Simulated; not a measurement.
**How far is PAW off for H₄BrN?**

```
CELL_PARAMETERS angstrom
4.00000 0.00000 0.00000
0.00000 4.00000 0.00000
0.00000 0.00000 4.00000
ATOMIC_POSITIONS crystal
H 0.14800 0.14800 0.14800
H 0.14800 0.85200 0.85200
H 0.85200 0.85200 0.14800
H 0.85200 0.14800 0.85200
Br 0.50000 0.50000 0.50000
N 0.00000 0.00000 0.00000
```

Atoms are numbered in the order listed.

The cell is COD entry 1008127, as deposited and not checked against the literature; nothing was relaxed.

Methods: DFT, PBE, PAW with the program's default frozen-core files, scalar-relativistic; DFT, PBE, all-electron PAW with datasets made for the crystal, scalar-relativistic; DFT, PBE, all-electron LAPW, scalar-relativistic.

For PAW: a Γ-centred 5×5×5 k mesh, Fermi–Dirac smearing of 0.02 eV, cutoff 420 eV, no spin polarisation. The crystal-made all-electron datasets (AE datasets) take a cutoff of 920 eV at this cell. LAPW targets a basis error of 1 meV/atom. The runs share mesh, smearing and spin set-up. Plane-wave (PAW) pressures include the program's estimate of the Pulay term.

Stress and pressure are positive in compression.

Levels count from the top of the valence band.

| quantity | PAW | AE datasets | LAPW |
| --- | --- | --- | --- |
| pressure (GPa) | 3.31 | 3.25 | 3.25 |
| force on H1, x (eV/Å) | 0.349 | 0.338 | 0.339 |
| band gap (eV) | 4.223 | 4.230 | 4.230 |
| highest filled level at M (eV) | 0.000 | 0.000 | 0.000 |
| lowest empty level at M (eV) | 5.661 | 5.669 | 5.669 |
| highest filled level at R (eV) | -1.439 | -1.439 | -1.439 |
| lowest empty level at R (eV) | 7.876 | 7.877 | 7.877 |
| highest filled level at X (eV) | -0.207 | -0.208 | -0.208 |
| lowest empty level at X (eV) | 7.070 | 7.069 | 7.070 |

PAW's pressure differs from the LAPW value by +0.06 GPa.

Timing: 3 timed runs behind this (inputs of 6 atoms) needed 11 to 29 s of wall time each, on 2 threads (processor not recorded). The program was a development build.
